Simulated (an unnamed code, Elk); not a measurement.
Files that Elk wrote for Fe, in atomic units. Computed with DFT, PBE, all-electron APW+lo, Dirac cores, scalar-relativistic bands (Elk 11.2.3 with local patches).

```xyz
2
Lattice="2.4342 0.0000 0.0000 -1.2171 2.1080 0.0000 0.0000 0.0000 3.8419" Properties=species:S:1:pos:R:3 pbc="T T T"
Fe    0.0000    1.4054    0.9605
Fe    1.2171    0.7027    2.8815
```

Structure from Materials Project entry mp-136 (possibly hypothetical), not relaxed further.

Sampling and basis: a Γ-centred 13×13×8 k mesh, Fermi–Dirac smearing of 0.0272 eV, R·Kmax = 8 on the mean sphere radius, lmax = 10, no spin polarisation; the unnamed code's LAPW agrees with Elk's plain run of this crystal in finding no gap (where the two part, Elk's levels and gaps are left out).

Spin polarisation is left out, and whether a magnetic state lies lower isn't shown here.

EVALCORE.OUT

```
Species :    1 (Fe), atom :    1
 n =  1, l =  0, k =  1 :   -256.4521449    
 n =  2, l =  0, k =  1 :   -29.41890421    
 n =  2, l =  1, k =  1 :   -25.26952115    
 n =  2, l =  1, k =  2 :   -24.81084427    
Species :    1 (Fe), atom :    2
 n =  1, l =  0, k =  1 :   -256.4521449    
 n =  2, l =  0, k =  1 :   -29.41890421    
 n =  2, l =  1, k =  1 :   -25.26952115    
 n =  2, l =  1, k =  2 :   -24.81084427
```

EFG.OUT

```
(electric field gradient tensor is in Cartesian coordinates)
Species :    1 (Fe), atom :    1
 EFG tensor :
 -0.2314492309E-01 -0.1085690990E-12  0.4186536130E-16
 -0.1085690990E-12 -0.2314492309E-01  0.2369928556E-17
  0.4186536130E-16  0.2369928556E-17  0.4628984617E-01
 trace :   0.1942890293E-15
 eigenvalues :
 -0.2314492309E-01 -0.2314492309E-01  0.4628984617E-01
Species :    1 (Fe), atom :    2
 EFG tensor :
 -0.2314492309E-01 -0.8392764283E-13  0.8183806439E-17
 -0.8392764283E-13 -0.2314492309E-01 -0.2022234815E-18
  0.8183806439E-17 -0.2022234815E-18  0.4628984617E-01
 trace :  -0.2220446049E-15
 eigenvalues :
 -0.2314492309E-01 -0.2314492309E-01  0.4628984617E-01
```

LINENGY.OUT

```
Species : 1 (Fe), atom : 1
 APW functions :
  l = 0, energy derivative = 0 :   0.1500000000    
  l = 1, energy derivative = 0 :   0.1500000000    
  l = 2, energy derivative = 0 :   0.1500000000    
  l = 3, energy derivative = 0 :   0.1500000000    
  l = 4, energy derivative = 0 :   0.1500000000    
  l = 5, energy derivative = 0 :   0.1500000000    
  l = 6, energy derivative = 0 :   0.1500000000    
  l = 7, energy derivative = 0 :   0.1500000000    
  l = 8, energy derivative = 0 :   0.1500000000    
  l = 9, energy derivative = 0 :   0.1500000000    
  l = 10, energy derivative = 0 :   0.1500000000    
 local-orbital functions :
  l.o. = 1, l = 0, energy derivative = 0 :   0.1500000000    
  l.o. = 1, l = 0, energy derivative = 1 :   0.1500000000    
  l.o. = 2, l = 1, energy derivative = 0 :   0.1500000000    
  l.o. = 2, l = 1, energy derivative = 1 :   0.1500000000    
  l.o. = 3, l = 2, energy derivative = 0 :   0.1500000000    
  l.o. = 3, l = 2, energy derivative = 1 :   0.1500000000    
  l.o. = 4, l = 0, energy derivative = 0 :   0.1500000000    
  l.o. = 4, l = 0, energy derivative = 0 :   -2.747956797    
  l.o. = 5, l = 1, energy derivative = 0 :   0.1500000000    
  l.o. = 5, l = 1, energy derivative = 0 :   -1.499556124    
  l.o. = 6, l = 2, energy derivative = 0 :   0.1500000000    
  l.o. = 6, l = 2, energy derivative = 0 :   0.4655038022    
  l.o. = 7, l = 2, energy derivative = 0 :   0.1500000000    
  l.o. = 7, l = 2, energy derivative = 1 :   0.1500000000    
  l.o. = 7, l = 2, energy derivative = 2 :   0.1500000000    
Species : 1 (Fe), atom : 2
 APW functions :
  l = 0, energy derivative = 0 :   0.1500000000    
  l = 1, energy derivative = 0 :   0.1500000000    
  l = 2, energy derivative = 0 :   0.1500000000    
  l = 3, energy derivative = 0 :   0.1500000000    
  l = 4, energy derivative = 0 :   0.1500000000    
  l = 5, energy derivative = 0 :   0.1500000000    
  l = 6, energy derivative = 0 :   0.1500000000    
  l = 7, energy derivative = 0 :   0.1500000000    
  l = 8, energy derivative = 0 :   0.1500000000    
  l = 9, energy derivative = 0 :   0.1500000000    
  l = 10, energy derivative = 0 :   0.1500000000    
 local-orbital functions :
  l.o. = 1, l = 0, energy derivative = 0 :   0.1500000000    
  l.o. = 1, l = 0, energy derivative = 1 :   0.1500000000    
  l.o. = 2, l = 1, energy derivative = 0 :   0.1500000000    
  l.o. = 2, l = 1, energy derivative = 1 :   0.1500000000    
  l.o. = 3, l = 2, energy derivative = 0 :   0.1500000000    
  l.o. = 3, l = 2, energy derivative = 1 :   0.1500000000    
  l.o. = 4, l = 0, energy derivative = 0 :   0.1500000000    
  l.o. = 4, l = 0, energy derivative = 0 :   -2.747956797    
  l.o. = 5, l = 1, energy derivative = 0 :   0.1500000000    
  l.o. = 5, l = 1, energy derivative = 0 :   -1.499556124    
  l.o. = 6, l = 2, energy derivative = 0 :   0.1500000000    
  l.o. = 6, l = 2, energy derivative = 0 :   0.4655038022    
  l.o. = 7, l = 2, energy derivative = 0 :   0.1500000000    
  l.o. = 7, l = 2, energy derivative = 1 :   0.1500000000    
  l.o. = 7, l = 2, energy derivative = 2 :   0.1500000000
```

(1) Convert the first atom's largest eigenvalue in EFG.OUT to Vzz in SI units.

(2) The reference level, the Fermi level, lies at 0.45617 Ha. How far below it, in eV, is the 1s level of the first atom?

## Answers

(1) Elk prints second derivatives of an electron's potential energy, so Vzz = −(0.0463) × 9.7174×10²¹ V/m² = -0.45×10²¹ V/m².

(2) 6990.8 eV.

Wall time of the runs with 2 atoms in the input: unnamed code, 90 s on one thread (processor not recorded). Some hosts were shared, so the times are rough. The unnamed code was a development build.
